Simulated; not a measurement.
The cell is a 4-atom cell of CuRhO2 (R-3m) from a materials database; cell and atoms were relaxed with r2SCAN. Space group R-3m (No. 166), trigonal; conventional cell a = 3.085 Å, c = 17.023 Å, 11.70 Å³ an atom. Cu has 2 O at 1.83 Å; Rh has 6 O at 2.05 Å; O has 1 Cu at 1.83 Å and 3 Rh at 2.05 Å.

The questions ask for values computed with an electronic-structure code on this geometry. (Simulation; no magnetic order is allowed.)

Given (10×10×10 mesh): r2SCAN gives an indirect gap of 0.99 eV, from k = (-0.005, 0.359, -0.365) to k = (0.096, 0.422, 0.422); the least direct gap is 1.48 eV at k = (0.100, 0.400, 0.400).

Q: What does LDA give for the gap (10×10×10 mesh)?

A: With LDA the valence top lies at k = (-0.005, 0.359, -0.365) and the conduction bottom at k = (0.096, 0.422, 0.422), 0.63 eV higher; the smallest vertical gap, at k = (0.096, 0.422, 0.422), is 0.94 eV. The gap differs by -0.36 eV from r2SCAN's.

Q: Estimate the gap with PBE+SOC on 10×10×10.

A: The PBE+SOC gap is indirect, 0.70 eV (k = (-0.005, 0.359, -0.365) to k = (0.096, 0.422, 0.422)), below the direct gap of 1.05 eV at k = (0.096, 0.422, 0.422). The gap differs by -0.29 eV from r2SCAN's.

Q: What does HSE06 give for the gap (6×6×6 mesh)?

A: The HSE06 gap is indirect, 2.25 eV (k = (-0.005, 0.359, -0.365) to k = (0.096, 0.422, 0.422)), below the direct gap of 3.00 eV at k = (0.100, 0.400, 0.400). The gap differs by +1.26 eV from r2SCAN's.

Q: How does the gap change from r2SCAN to PBE0 (6×6×6)?

A: The PBE0 gap is indirect, 3.00 eV (k = (-0.005, 0.359, -0.365) to k = (0.096, 0.422, 0.422)), below the direct gap of 3.76 eV at k = (0.100, 0.400, 0.400). The gap differs by +2.01 eV from r2SCAN's.

Q: Roughly how does the cost of the LDA run (10×10×10) compare with r2SCAN's (10×10×10)?

A: About 0.4 times as much (9 core-seconds against 22 core-seconds, on 2 threads of Arm Neoverse V2 (shared host)).

Only the levels marked +SOC include spin-orbit coupling.

Where an edge lies off the special points, it is a point of the mesh or the k point where a search put PBE's edge or least direct gap, reused for the other functionals, whose own edges may lie a little apart.

Coordinates of k points refer to the reciprocal vectors of the primitive cell of the runs.

PBE's own run along the path (0.73 eV) came before the search for the edges and missed one, so it isn't listed.
